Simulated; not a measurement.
## Ca–Sb: is Ca5Sb3 on the hull?

Computed with DFT PBE, scalar-relativistic, plane waves, PAW. All cells share a 420 eV cutoff and Γ-centred k meshes spaced at most about 0.3 Å⁻¹ (about 0.25 or finer for metals, 2π included). No spin polarisation.

The zero of energy is the elements' standard structures at the same level; no fitted shifts are applied.

Temperature and zero-point effects are left out. Spin–orbit coupling, which can matter for Sb, is left out.

The table holds the lowest structure computed at each composition within 0.1 eV/atom of the hull, and the phase in question; other known phases may be missing.

```csv
phase,form,source,x(Sb),ΔE_f (eV/atom)
Ca,element,-,0.0000,0.000
Ca2Sb,I4/mmm,"Materials Project, matches COD",0.3333,-0.893
Ca5Sb3,P6_3/mcm,COD,0.3750,?
Ca11Sb10,I4/mmm,Materials Project,0.4762,-0.955
CaSb2,P2_1/m,Materials Project,0.6667,-0.619
Sb,element,-,1.0000,-0.002
```

The lowest database cell of Sb (-0.002) lies slightly below the reference, hence the non-zero entry.

**Question.** Below what formation energy would Ca5Sb3 be stable against the other rows?

**Answer.** The lowest mixture at x = 0.3750 joins Ca2Sb (x = 0.3333) and Ca11Sb10 (x = 0.4762). The lever rule gives a share t = (0.3750 − 0.3333)/(0.4762 − 0.3333) = 0.292 of the atoms in Ca11Sb10, so the tie line stands at -0.893 + 0.292 × (-0.955 − (-0.893)) = -0.911 eV/atom.

**Question.** What does the calculation give, and what follows?

**Answer.** The cell (P6_3/mcm; a = 9.082 Å, c = 6.987 Å) has -0.994 eV/atom, 83 meV/atom below the line. So it is stable against the phases computed.
